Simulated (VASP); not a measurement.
Write the native input for VASP 6.6.1 that does the following.

```
Task                   : relaxation of cell and atoms
Functional             : revPBE
Potentials or basis    : VASP PAW PBE potentials, release 64 (Sc_sv, Al)
Cutoff                 : 600 eV
k mesh                 : 8 × 8 × 8
Occupations            : fermi-dirac, width 0.05 eV
Spin                   : no spin polarisation
Further INCAR settings : ALGO = Normal; EDIFF = 1e-07; IBRION = 2; EDIFFG = -0.02; NSW = 60; ISIF = 3
```

The structure of ScAl lies in POSCAR:

```
ScAl
1.0
    3.3703489700      0.0000000000      0.0000000000
    0.0000000000      3.3703489700      0.0000000000
    0.0000000000      0.0000000000      3.3703489700
Sc Al
1 1
Direct
    0.5000000000      0.5000000000      0.5000000000
    0.0000000000      0.0000000000      0.0000000000
```

The cell comes from a database or a generator and needn't be the stable form of this composition.

The input as run:

INCAR

```
SYSTEM = ScAl
PREC = Accurate
ENCUT = 600
EDIFF = 1E-7
ISMEAR = -1
SIGMA = 0.05
LREAL = .FALSE.
LASPH = .TRUE.
NELM = 60
ALGO = Normal
ISIF = 3
LWAVE = .FALSE.
LCHARG = .FALSE.
GGA = RE
IBRION = 2
NSW = 60
EDIFFG = -0.02
```

KPOINTS

```
regular mesh
0
G
  8 8 8
  0 0 0
```

Potentials or basis: VASP PAW PBE potentials, release 64 (Sc_sv, Al).

Launch:

```sh
$ cat potpaw_PBE.64/Sc_sv/POTCAR potpaw_PBE.64/Al/POTCAR > POTCAR
$ mpirun -np 1 vasp_std > vasp.out
```

It gave:

```json
{
 "Relaxed volume": "19.71 Å³/atom",
 "Relaxed cell": "a = 3.403 Å, b = 3.403 Å, c = 3.403 Å, α = 90.00°, β = 90.00°, γ = 90.00°",
 "Space group after relaxing (to 0.05 Å)": "Pm-3m (No. 221)",
 "Energy gained by relaxing": "3.9 meV/atom",
 "Ionic steps": "3",
 "Pressure after relaxing": "0.0 GPa",
 "Band gap on the k mesh": "none (metal or under the smearing width)"
}
```

Caveat: the PAW data sets were made with another functional, which shifts forces and pressure a little.

Wall time 33 s on 1 thread of Intel(R) Xeon(R) Platinum 8488C (Sapphire Rapids), on a shared host, peak memory 0.16 GiB.
